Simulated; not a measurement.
MgTe (Fm-3m) from a database of computed structures, relaxed with r2SCAN. Space group Fm-3m (No. 225), cubic; a = 5.951 Å in the conventional setting, 26.34 Å³ an atom. Mg has 6 Te at 2.98 Å; Te has 6 Mg at 2.98 Å.

```xyz
2
Lattice="0.0000 2.9754 2.9754 2.9754 0.0000 2.9754 2.9754 2.9754 0.0000" Properties=species:S:1:pos:R:3 pbc="T T T"
Mg    0.0000    0.0000    0.0000
Te    2.9754    2.9754    2.9754
```

3 runs of a PAW code on this cell differ in the functional (and in the settings that go with it). Levels are in eV from each run's valence top; v1 is the last filled band, c1 the first empty one.

Run A, mean stress +0.6 GPa (compression positive):
```
point     v2     v1    c1    c2
    Γ  -0.01  -0.01  2.18  6.03
    X  -1.81  -1.81  0.45  3.11
    U  -3.37  -1.44  1.74  5.23
    L  -0.51  -0.51  3.19  4.46
    W  -3.21  -2.73  3.25  5.29
```

Run B, mean stress -0.5 GPa (compression positive):
```
point     v2     v1    c1    c2
    Γ   0.00   0.00  3.03  6.84
    X  -1.98  -1.98  1.07  3.75
    U  -3.65  -1.57  2.41  6.02
    L  -0.56  -0.56  3.92  5.25
    W  -3.52  -2.90  4.01  6.20
```

Run C, mean stress -2.5 GPa (compression positive):
```
point     v2     v1    c1    c2
    Γ  -0.01  -0.01  1.98  6.05
    X  -1.81  -1.81  0.35  3.11
    U  -3.38  -1.44  1.67  5.21
    L  -0.51  -0.51  3.11  4.43
    W  -3.21  -2.75  3.18  5.22
```

Task: Match the runs to LDA, PBE, HSE06.

Result: A is PBE, B is HSE06, C is LDA. In order of the gap: LDA 0.35, PBE 0.45, HSE06 1.07 eV.

No spin polarisation and no zero-point or thermal motion.

Spin-orbit coupling is left out, which matters wherever the heavy atoms make up the band edges.

The program warns that its thresholds are loose for a hybrid's stress.

The meshes of the hybrids are coarse, so their gaps aren't converged to the digits shown.

Wall time of the runs with 2 atoms in the input: LDA single point, 1.8 s; PBE band structure, 2.5 s; PBE relaxation, 3.1 s; r2SCAN relaxation, 8.7 s; HSE06 single point, 1.9 min. They ran on 2 threads of Arm Neoverse N1. Launch command: `dft run input.yaml --threads 2 --pin off --max-ram 2211MiB --backend cpu --events-out ev --progress --plain --runs-dir out`. This isn't a like-for-like benchmark. The hosts were shared, and the program was a development build.
